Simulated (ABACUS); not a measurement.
NbRu, 2 atoms in the cell. It takes space group P4/mmm (No. 123, tetragonal). Conventional cell: a = 3.000 Å, b = 3.000 Å, c = 3.380 Å, α = 90.00°, β = 90.00°, γ = 90.00°. Around Ru (site symmetry 4/mmm) lie 8 Nb at 2.71 Å and 4 Ru at 3.00 Å. Nb (site symmetry 4/mmm) is surrounded by 8 Ru at 2.71 Å and 4 Nb at 3.00 Å. 

```yaml
Program: ABACUS 3.10.1
Task: single point
Functional: PBE
Potentials_or_basis: PseudoDojo NC SR 0.4.1 PBE standard
Cutoff: 1361 eV
Density_cutoff: 5442 eV
Basis: DZP LCAO (the cutoffs set its grid)
k_mesh: 9 × 9 × 8
Occupations: fermi-dirac, width 0.05 eV
Spin: no spin polarisation
Orbital_files: Ru Ru_confined-atom_7au_3s2p2d1f.orb, Nb Nb_confined-atom_7au_3s2p2d1f.orb
Radial_cutoff_of_the_potentials_pseudo_rcut: 10 bohr
SCF_threshold_on_the_density: 1e-07
Max_SCF_steps: 100
Eigensolver: genelpa
Mixing: broyden
Mixing_share: 0.7
Symmetry_key: 1
```

Potentials or basis: PseudoDojo NC SR 0.4.1 PBE standard, DZP LCAO (the cutoffs set its grid).

Run with:

```console
$ OMP_NUM_THREADS=1 mpirun -np 4 abacus > log
```

Hardware: 4 MPI ranks on INTEL(R) XEON(R) PLATINUM 8581C CPU @ 2.30GHz (Emerald Rapids), on a shared host.

How long does it take, and how much memory?

Run time: 5.5 s on 4 MPI ranks on INTEL(R) XEON(R) PLATINUM 8581C CPU @ 2.30GHz (Emerald Rapids) (shared host), peak memory 0.48 GiB a rank. Counts: scf iterations 10, k points 75, bands 19, basis 52, ranks 4.
